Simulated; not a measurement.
# BaSi2 under changes of volume

One of the cells (25.764 Å³/atom); the others are scaled copies at fixed shape and fractional positions:

```
CELL_PARAMETERS angstrom
4.06203 0.00000 0.00000
-2.03101 3.51782 0.00000
0.00000 0.00000 5.40911
ATOMIC_POSITIONS crystal
Ba 0.00000 0.00000 0.00000
Si 0.33333 0.66667 0.43576
Si 0.66667 0.33333 0.56424
```

The cell is a database's computed one.

| Item | Value |
| --- | --- |
| Program | unnamed code |
| Functional | PBE |
| Potentials or basis | built-in PAW |
| Cutoff | 420 eV (not typed: the program's choice for these potentials) |
| k mesh | 8 × 8 × 5 |
| Occupations | fermi-dirac, width 0.05 eV |
| Spin | no spin polarisation |

```tsv
volume (Å³/atom)	energy over the lowest point (meV/atom)	pressure (GPa)	largest force (eV/Å)
24.219	14.28	3.4	0.037
24.734	5.46	2.1	0.055
25.249	0.84	0.8	0.072
25.764	0.00	-0.3	0.088
26.280	2.56	-1.3	0.102
26.795	8.11	-2.1	0.109
27.310	?	?	?
```

Task: What does the run at 27.310 Å³/atom give?

Result: Energy over the lowest point 16.13 meV/atom; pressure -2.8 GPa; largest force 0.108 eV/Å.

Worked out: A Birch-Murnaghan fit of order 3 (a polynomial in V^(-2/3)) to the other rows has its minimum at 25.63 Å³/atom with B0 = V·E''(V) = 54 GPa and B' = 4.5 at fixed shape and positions, which overstates the stiffness. It gives 16.38 meV/atom at 27.310 Å³/atom, against the run's 16.13, and -dE/dV = -3.0 GPa, against -2.8.

Energies are extrapolated to zero smearing.

Time and hardware: 7 timed runs behind this (PBE single point; inputs of 3 atoms) took 3.5 to 5.7 s of wall time each (median 4.2 s), on one thread of Intel Xeon at 2.3 GHz. Launch command: `dft run input.yaml --threads 1 --pin off --max-ram 3584MiB --backend cpu --events-out ev --progress --plain --runs-dir out`. The hosts were shared, and the program was a development build.
